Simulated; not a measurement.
**TiS2: convergence with smearing width**

Crystal: TiS2.

```xyz
3
Lattice="3.4120 0.0000 0.0000 -1.7060 2.9549 0.0000 0.0000 0.0000 5.6950" Properties=species:S:1:pos:R:3 pbc="T T T"
Ti    0.0000    0.0000    0.0000
S     1.7060    0.9850    4.2713
S     0.0000    1.9699    1.4238
```

| Item | Value |
| --- | --- |
| Program | unnamed code |
| Task | convergence study |
| Functional | PBE |
| Potentials or basis | PseudoDojo standard (PBE files) |
| Cutoff | 1143 eV |
| Density cutoff | 4572 eV |
| k mesh | 8 × 8 × 4 |
| Occupations | fermi-dirac, width 0.3 eV |
| Spin | no spin polarisation |

These are the settings of the first run; the series varies smearing width, with any setting tied to it.

Hardware: 2 threads of Intel(R) Xeon(R) Processor @ 2.50GHz (Skylake/Cascade Lake) (shared host).

Question: The values tried are 0.3 eV, 0.2 eV, 0.15 eV, 0.1 eV, 0.05 eV, 0.025 eV, 0.01 eV, 0.005 eV, loosest first. From which on does the largest force stay within 0.005 eV/Å of the tightest run that finished?

Answer: From 0.05 eV on.

```
smearing width  energy less the tightest run, at zero smearing (meV/atom)  pressure (GPa)  largest force (eV/Å)  SCF cycles  CPU time (s)  peak memory (GiB)
        0.3 eV                                                      10.58            0.64                 0.072          10            17               0.45
        0.2 eV                                                       1.99            0.41                 0.104           9            15               0.45
       0.15 eV                                                       0.26            0.37                 0.115           9            15               0.45
        0.1 eV                                                      -0.09            0.37                 0.124           9            14               0.45
       0.05 eV                                                       0.08            0.41                 0.134           9            14               0.45
      0.025 eV                                                       0.00            0.43                 0.139           9            14               0.45
       0.01 eV                                                      -0.01            0.43                 0.139           9            14               0.45
      0.005 eV                                                       0.00            0.42                 0.138          12            17               0.45
```

Against the tightest run, the energy stays within 1 meV/atom from 0.15 eV on; the pressure stays within 0.1 GPa from 0.2 eV on. Narrower smearing needs a denser k mesh, so at a fixed mesh the narrowest width isn't the most accurate. The tightest run that finished is the yardstick and may itself not be fully converged.
